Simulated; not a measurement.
Cr:

```
Cr
1.0
     2.71400    0.00000    0.00000
    -1.35700    2.35039    0.00000
     0.00000    0.00000    4.41000
Cr
2
Direct
  0.66667 0.33333 0.75000
  0.33333 0.66667 0.25000
```

This isn't the form of Cr at room conditions, which is bcc.

Base run:

- Program: an electronic-structure code
- Functional: PBEsol
- Potentials or basis: built-in PAW
- Cutoff: 420 eV (not typed: the program's choice for these potentials)
- k mesh: 9 × 9 × 5
- Occupations: fermi-dirac, width 0.05 eV
- Spin: collinear spin, ferromagnetic start
- Starting moments: [0.75, 0.75] μB
- Fixed moment: 1.5 μB

Its results: pressure -32.4 GPa; site moments Cr +0.69 μB.

Q: The run is repeated on the same cell with these changes: fixed moment from 1.5 μB to 12 μB; moments at the start from [0.75, 0.75] to [6.0, 6.0]. What comes out?

A: Pressure 100.9 GPa; site moments Cr +4.85 μB.

Caveats: the pressure on the cell as given is tens of GPa; the total moment is fixed, so each spin has its own Fermi level; the PAW data sets come from PBE, with cores solved anew for the run's functional, which leaves a small shift of forces and pressure; the thresholds are loose for stress.

Of two timed runs behind this (PBEsol single point; inputs of 2 atoms), the shorter took 1.4 s of wall time and the longer 1.8 s, on 2 threads of Arm Neoverse V1. Launch command: `dft run input.yaml --threads 2 --pin off --max-ram 5632MiB --backend cpu --events-out ev --progress --plain --runs-dir out`. The hosts were shared, and the program was a development build.
